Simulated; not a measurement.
# Te2Mo: a series of runs

Aim: see how the results for Te2Mo move with the level of theory and the settings. Levels: BLYP, r2SCAN, r2SCAN+U. Tasks: relaxation of cell and atoms, single point.

Program: an electronic-structure code. These are calculated values, not measurements. Logs are shortened: lines on timing, memory, paths and dates and some standing lists are left out, and cuts for length are marked.

## 1. The slab as given

The cell holds a slab with vacuum, 9 atoms: a = 3.562 Å, b = 3.562 Å, c = 31.563 Å, α = 90.00°, β = 90.00°, γ = 120.00°.

## 2. Relaxation of cell and atoms, BLYP

input.yaml

```yaml
crystal:
  lattice:
    - [3.5624185427, 0.0, 0.0]
    - [-1.7812092714, 3.0851449569, 0.0]
    - [0.0, 0.0, 31.56326574]
  atoms:
    - { symbol: Te, position: [0.0, 0.0, 0.05676208] }
    - { symbol: Te, position: [0.3333333333, 0.6666666667, 0.28898622] }
    - { symbol: Te, position: [0.3333333333, 0.6666666667, 0.82440425] }
    - { symbol: Te, position: [0.3333333333, 0.6666666667, 0.17559575] }
    - { symbol: Te, position: [0.3333333333, 0.6666666667, 0.71101378] }
    - { symbol: Te, position: [0.0, 0.0, 0.94323792] }
    - { symbol: Mo, position: [0.3333333333, 0.6666666667, 0.0] }
    - { symbol: Mo, position: [0.0, 0.0, 0.23230601] }
    - { symbol: Mo, position: [0.0, 0.0, 0.76769399] }
hamiltonian:
  xc: blyp
  pseudopotentials: { kind: paw }
kpoints:
  mp_grid: { grid: [7, 7, 1] }
scf:
  occupations: { method: fermi_dirac, width: 0.05 }
output:
  forces: true
  stress: true
  eigenvalues: true
relax:
  f_tol: 0.01
  max_steps: 40
  cell: { stress_tol: 0.05 }
```

Potentials or basis: built-in PAW.

Launch:

```console
dft run input.yaml --threads 4 --pin off --max-ram 11264MiB --backend cpu --events-out ev --progress --plain --runs-dir out
```

Output:

```text
Warning: RAYON_NUM_THREADS=4 ignored (pool sized by the plan → 4); use --threads N
Engine: dft, aarch64-unknown-linux-gnu
Pseudopotentials: kind: paw
Pseudopotential: Te, paw, valence charge 16, recommended cutoff 420 eV (normal), Te.paw
Pseudopotential: Mo, paw, valence charge 14, recommended cutoff 420 eV (normal), Mo.paw
Functional definition: BLYP
  parameter beta = 0.0042
  parameter a = 0.04918
  parameter b = 0.132
  parameter c = 0.2533
  parameter d = 0.349
  exchange = b88_x(beta = beta)
  correlation = lyp_c(a = a, b = b, c = c, d = d)
Crystal: 9 atoms, lattice volume = 346.899 Å³
Basis set: ecut = 420 eV, 6699 PW (Γ), exchange–correlation on 48×48×432 points (8 copies of the dense FFT grid, shifted against one another)
Bands: 83, of which v1, the nominal top of the filled ones, is band 69 counted from 1 (68 counted from 0)
Symmetry: 12 space group operations
Space group: P-6m2 (ITA 187), of the structure as read, at distance tolerance 7.0e-5 Å
k-points: 8 of 49 (time reversal used)
Non-local potential: Te, projectors of the file, l = 0: 2, l = 1: 2, l = 2: 2, l = 3: 2
Non-local potential: Mo, projectors of the file, l = 0: 3, l = 1: 2, l = 2: 2, l = 3: 1
PAW form: soft (Blöchl's): semilocal exchange-correlation on the pseudo side does not see the compensation charge
PAW frozen core: Te, regenerated for the run's functional, and the local potential with it (the file was generated under x = pbe(κ = 0.804, μ = 0.2195149727645171), c = pbe(β = 0.06672455060314922))
PAW frozen core: Mo, regenerated for the run's functional, and the local potential with it (the file was generated under x = pbe(κ = 0.804, μ = 0.2195149727645171), c = pbe(β = 0.06672455060314922))
PAW one-centre angular grid: Te, 590 points (default); XC on 64 Gauss nodes
PAW one-centre angular grid: Mo, 590 points (default); XC on 64 Gauss nodes
Initial density: superposition of atomic densities (neutral atoms: chi_scale 0, normalization atom), corrected by the library's trained network
Initial wavefunctions: pseudopotential atomic-orbital guess
Functional: x = b88, c = lyp
SCF iter   1: F=—  HF=-56892.082191 eV  |F-HF|=—  |Δ(HF+E_count)|=         —  Δρ=6.52e-3  dr2=2.34e-1  ethr=1.77e-3  ⟨swp⟩=7.5  Hψ=2599  notcnv=0  defer=2
preconditioner: auto → Resta (q_TF=auto, 2.340 Å⁻¹)  ε∞=5.5  [insulator: Δε(μ)=1.111 eV  Ē_g=6.903 eV  σ=0.050 eV  W_gap=1.00  n_scr=88 (ndim 8)  ℏωp=14.7 eV  f_vac=0.327  D(μ)=0.00/eV (n_scr^D=0)  ε∞_Penn≈5.5  vacuum switching on, ρ_ref=3.5e-3 e/Å³]
SCF iter   2: F=—  HF=-56892.062098 eV  |F-HF|=—  |Δ(HF+E_count)|=   2.01e-2  Δρ=3.59e-3  dr2=6.19e-2  ethr=1.70e-4  ⟨swp⟩=2.9  Hψ=964  notcnv=0  defer=24
SCF iter   3: F=—  HF=-56892.058654 eV  |F-HF|=—  |Δ(HF+E_count)|=   3.44e-3  Δρ=1.90e-3  dr2=2.02e-2  ethr=4.48e-5  ⟨swp⟩=2.6  Hψ=934  notcnv=0  defer=24
SCF iter   4: F=—  HF=-56892.059038 eV  |F-HF|=—  |Δ(HF+E_count)|=   3.83e-4  Δρ=8.48e-4  dr2=7.60e-3  ethr=1.47e-5  ⟨swp⟩=2.5  Hψ=1273  notcnv=0  defer=22
SCF iter   5: F=—  HF=-56892.058347 eV  |F-HF|=—  |Δ(HF+E_count)|=   6.91e-4  Δρ=2.59e-4  dr2=5.19e-4  ethr=5.51e-6  ⟨swp⟩=2.0  Hψ=746  notcnv=0  defer=22
SCF iter   6: F=—  HF=-56892.058411 eV  |F-HF|=—  |Δ(HF+E_count)|=   6.40e-5  Δρ=7.04e-5  dr2=2.10e-5  ethr=3.76e-7  ⟨swp⟩=2.0  Hψ=830  notcnv=0  defer=22
SCF iter   7: F=—  HF=-56892.058621 eV  |F-HF|=—  |Δ(HF+E_count)|=   2.11e-4  Δρ=2.10e-5  dr2=2.86e-6  ethr=1.52e-8  ⟨swp⟩=2.0  Hψ=851  notcnv=0  defer=22
SCF iter   8: F=—  HF=-56892.058623 eV  |F-HF|=—  |Δ(HF+E_count)|=   1.39e-6  Δρ=2.16e-5  dr2=5.36e-6  ethr=2.07e-9  ⟨swp⟩=2.0  Hψ=855  notcnv=0  defer=22
[... 298 lines left out ...]
SCF converged after 12 iterations
Free energy (F): -56892.527769 eV
Harris-Foulkes:  -56892.527769 eV  (|F-HF|=1.89e-10)
Internal energy: -56892.527759 eV  (E = F + TS)
E sigma→0 (E₀):  -56892.527764 eV
Entropy (-TS):   -0.000010 eV (-0.001 meV/atom)
Fermi energy:    5.526694 eV
--- Per-component energies (eV) ---
  E_band       = -2691.078112
  E_kinetic    = 2407.973110
  E_local      = -44742.278179  (includes V_loc(G=0)·N_el)
  E_nonlocal   = -1440.520636
  E_hartree    = 22530.638003
  E_xc         = -1272.500186
  E_vxc        = -1278.411883  (∫ρ·V_xc dr)
  E_paw        = -37743.724721  (= ΣΔE_a)
  E_vpaw       = -2699.115176  (= ΣTr[D̂ρ^β])
  E_aug_tail   = -0.001052  (compensation charges beyond the density's cutoff)
  E_ewald      = 3367.786132
  E_core_change = 0.099770  (= ΣΔE_core)
  E_smearing   = -0.000010  (= −TS)
  E_closure    = -0.000000  (closes the sum)
  Σ components = -56892.527769   (vs F -56892.527769, Δ=0.00e0)
--- Forces (eV/Å), atoms counted from 1 ---
  atom   1  Te     0.00000000     0.00000000     0.00466306
  atom   2  Te    -0.00000000    -0.00000000    -0.00654615
  atom   3  Te    -0.00000000    -0.00000000    -0.00913988
  atom   4  Te    -0.00000000    -0.00000000     0.00913988
  atom   5  Te    -0.00000000    -0.00000000     0.00654615
  atom   6  Te     0.00000000     0.00000000    -0.00466306
  atom   7  Mo    -0.00000000    -0.00000000     0.00000000
  atom   8  Mo     0.00000000     0.00000000     0.00176367
  atom   9  Mo     0.00000000     0.00000000    -0.00176367
  max |Σ_I F_I| component: 2.08e-17 eV/Å
--- Stress (GPa, compression-positive) ---
       -0.008031       0.000000       0.000000
        0.000000      -0.008031       0.000000
        0.000000       0.000000       0.019006
  P = ⅓ Tr σ = 0.0010 GPa (0.010 kbar)
--- Band table (eV; the first three rows and the last of 8) ---
  k-point 0: bands = ["-55.7036", "-55.7030", "-55.7030", "-31.2759", "-31.2759", "-31.2748", "-31.2748", "-31.2748", "-31.2748", "-31.2663", "-31.2663", "-31.2653", "-31.2653", "-31.2653", "-31.2653", "-31.2159", "-31.2159", "-31.2149", "-31.2149", "-31.2149", "-31.2149", "-31.2062", "-31.2062", "-31.2052", "-31.2052", "-31.2052", "-31.2052", "-31.1926", "-31.1916", "-31.1916", "-31.1841", "-31.1832", "-31.1832", "-29.7780", "-29.7774", "-29.7774", "-29.7307", "-29.7307", "-29.7298", "-29.7298", "-29.7298", "-29.7298", "-7.0644", "-7.0606", "-7.0606", "-6.1874", "-6.1862", "-6.1860", "0.5882", "0.5976", "0.6039", "3.4180", "3.4180", "3.4234", "3.4234", "3.4234", "3.4234", "3.6521", "3.6911", "3.7347", "4.1383", "4.1383", "4.1421", "4.1421", "4.1421", "4.1421", "4.8654", "4.8879", "4.9101", "7.7429", "7.7429", "7.7432", "7.7432", "7.7432", "7.7432", "7.9685", "7.9685", "7.9685", "7.9685", "7.9697", "7.9697", "9.0599", "9.3493"]
  k-point 1: bands = ["-55.7027", "-55.7022", "-55.7022", "-31.2741", "-31.2730", "-31.2730", "-31.2730", "-31.2719", "-31.2719", "-31.2685", "-31.2674", "-31.2674", "-31.2640", "-31.2630", "-31.2630", "-31.2171", "-31.2161", "-31.2161", "-31.2161", "-31.2151", "-31.2151", "-31.2097", "-31.2087", "-31.2087", "-31.2064", "-31.2054", "-31.2054", "-31.1916", "-31.1907", "-31.1907", "-31.1828", "-31.1819", "-31.1819", "-29.7695", "-29.7690", "-29.7690", "-29.7472", "-29.7463", "-29.7463", "-29.7336", "-29.7327", "-29.7327", "-6.8372", "-6.8335", "-6.8335", "-6.0336", "-6.0324", "-6.0322", "0.8461", "0.8555", "0.8615", "2.8967", "2.9018", "2.9018", "3.1289", "3.1439", "3.1574", "3.6044", "3.6097", "3.6097", "3.8395", "3.8434", "3.8434", "4.3483", "4.3690", "4.3918", "4.7791", "4.7923", "4.8047", "7.0359", "7.0569", "7.0811", "7.1053", "7.1211", "7.1310", "7.5368", "7.5370", "7.5378", "7.9545", "7.9547", "7.9554", "9.4614", "9.7393"]
  k-point 2: bands = ["-55.7008", "-55.7002", "-55.7002", "-31.2742", "-31.2732", "-31.2732", "-31.2699", "-31.2689", "-31.2689", "-31.2665", "-31.2654", "-31.2654", "-31.2588", "-31.2578", "-31.2578", "-31.2200", "-31.2190", "-31.2190", "-31.2165", "-31.2164", "-31.2157", "-31.2157", "-31.2152", "-31.2152", "-31.2069", "-31.2059", "-31.2059", "-31.1897", "-31.1888", "-31.1888", "-31.1799", "-31.1790", "-31.1790", "-29.7842", "-29.7832", "-29.7832", "-29.7506", "-29.7501", "-29.7501", "-29.7401", "-29.7391", "-29.7391", "-6.2439", "-6.2402", "-6.2402", "-5.6375", "-5.6361", "-5.6360", "1.2806", "1.2875", "1.2899", "1.8544", "1.8588", "1.8602", "2.1806", "2.1850", "2.1870", "3.2963", "3.3004", "3.3004", "3.9704", "3.9830", "3.9971", "4.0670", "4.0718", "4.0718", "4.4146", "4.4177", "4.4194", "6.4861", "6.5060", "6.5270", "6.7892", "6.7898", "6.7900", "7.2422", "7.2767", "7.3165", "8.2644", "8.2648", "8.2668", "10.1577", "10.4542"]
  k-point 7: bands = ["-55.6986", "-55.6980", "-55.6980", "-31.2770", "-31.2759", "-31.2759", "-31.2634", "-31.2624", "-31.2624", "-31.2600", "-31.2590", "-31.2590", "-31.2584", "-31.2574", "-31.2574", "-31.2292", "-31.2281", "-31.2281", "-31.2204", "-31.2194", "-31.2194", "-31.2109", "-31.2099", "-31.2099", "-31.2091", "-31.2081", "-31.2081", "-31.1885", "-31.1875", "-31.1875", "-31.1769", "-31.1760", "-31.1760", "-29.8057", "-29.8046", "-29.8046", "-29.7673", "-29.7663", "-29.7663", "-29.7296", "-29.7292", "-29.7292", "-5.3829", "-5.3793", "-5.3793", "-5.0721", "-5.0702", "-5.0702", "0.9721", "0.9753", "0.9753", "1.1688", "1.1723", "1.1724", "2.1200", "2.1232", "2.1232", "2.3705", "2.3743", "2.3750", "2.5296", "2.5319", "2.5327", "3.6289", "3.6291", "3.6297", "4.9346", "4.9373", "4.9374", "6.1031", "6.1061", "6.1063", "7.0205", "7.0273", "7.0340", "7.1107", "7.1177", "7.1266", "8.5244", "8.5414", "8.5615", "10.0548", "10.0740"]
--- Relaxed structure (15 steps of the walk, 15 accepted, 1 SCFs on fresh bases) ---
  F+E_penalty+E_count = -56892.52776912 eV   max|allowed force component| = 9.140e-3 eV/Å   (the final SCF, on the basis selected at the relaxed cell)
  cell:  # Å, volume = 399.9369 Å³
    - [3.6760897796810412, 2.978857702527579e-11, 0.0]
    - [-1.8380448898663184, 3.1835871357812278, 0.0]
    - [0.0, 0.0, 34.17343593274573]
  atoms:
    - { symbol: Te, position: [3.0814879110195774e-33, -2.17018904013385e-17, 0.05271345864660822] }
    - { symbol: Te, position: [0.33333333333333326, 0.6666666666666666, 0.3470655715629322] }
    - { symbol: Te, position: [0.33333333333333326, 0.6666666666666666, 0.7584300839413484] }
    - { symbol: Te, position: [0.33333333333333326, 0.6666666666666666, 0.24156991605865155] }
    - { symbol: Te, position: [0.33333333333333326, 0.6666666666666666, 0.6529344284370677] }
    - { symbol: Te, position: [4.622231866529366e-33, -2.17018904013385e-17, 0.9472865413533916] }
    - { symbol: Mo, position: [0.33333333333333326, 0.6666666666666666, 3.175478365467837e-19] }
    - { symbol: Mo, position: [9.244463733058732e-33, -2.17018904013385e-17, 0.2943156762008059] }
    - { symbol: Mo, position: [9.244463733058732e-33, -2.17018904013385e-17, 0.7056843237991941] }
```

Wall time 2.7 min (4 threads of Arm Neoverse V1, shared host); peak memory 1 GiB.

What came out:

```
Free energy                            : -56892.5278 eV
Relaxed volume                         : 44.44 Å³/atom
Relaxed cell                           : a = 3.676 Å, b = 3.676 Å, c = 34.173 Å, α = 90.00°, β = 90.00°, γ = 120.00°
Space group after relaxing (to 0.05 Å) : P-6m2 (No. 187)
Energy gained by relaxing              : 52.1 meV/atom
Ionic steps                            : 16
Largest force after relaxing           : 0.009 eV/Å
Band gap on the k mesh                 : 1.17 eV, direct
```

Forces in eV/Å, atoms in the order of the input:
```
Te   0.000  0.000  0.005
Te   0.000  0.000 -0.007
Te   0.000  0.000 -0.009
Te   0.000  0.000  0.009
Te   0.000  0.000  0.007
Te   0.000  0.000 -0.005
Mo   0.000  0.000  0.000
Mo   0.000  0.000  0.002
Mo   0.000  0.000 -0.002
```

Step by step:
```tsv
step	energy change (eV)	largest force (eV/Å)	volume (Å³)
1	0.0000	0.6946	346.90
2	-0.0990	0.9272	389.97
3	-0.2927	0.3657	394.18
4	-0.4010	0.0628	390.80
5	-0.4240	0.0175	409.84
6	-0.4269	0.0072	414.13
7	-0.4312	0.0110	417.68
8	-0.4373	0.0138	416.42
9	-0.4433	0.0143	412.78
10	-0.4477	0.0329	409.39
11	-0.4497	0.0807	407.86
12	-0.4551	0.0143	404.52
13	-0.4578	0.0086	402.98
14	-0.4602	0.0071	401.09
15	-0.4622	0.0089	399.94
16	-0.4691	0.0091	399.94
```

Final structure:
```yaml
crystal:
  lattice:
    - [3.67609, 0.00000, 0.00000]
    - [-1.83804, 3.18359, 0.00000]
    - [0.00000, 0.00000, 34.17344]
  atoms:
    - { symbol: Te, position: [0.00000, 0.00000, 0.05271] }
    - { symbol: Te, position: [0.33333, 0.66667, 0.34707] }
    - { symbol: Te, position: [0.33333, 0.66667, 0.75843] }
    - { symbol: Te, position: [0.33333, 0.66667, 0.24157] }
    - { symbol: Te, position: [0.33333, 0.66667, 0.65293] }
    - { symbol: Te, position: [0.00000, 0.00000, 0.94729] }
    - { symbol: Mo, position: [0.33333, 0.66667, 0.00000] }
    - { symbol: Mo, position: [0.00000, 0.00000, 0.29432] }
    - { symbol: Mo, position: [0.00000, 0.00000, 0.70568] }
```

Caveat: the volume moved by over 15 %; odd divisions of the mesh miss points on the zone boundary, where band edges often lie, so the gap on the mesh can be too wide; the plane-wave basis is chosen anew once the cell has moved, so the energies of steps on either side of that aren't comparable; spin-orbit coupling is left out, which moves the levels of the heavy elements; the PAW data sets come from PBE, with cores solved anew for the run's functional, which leaves a small shift of forces and pressure.

(Continued in part 2 of 2.)
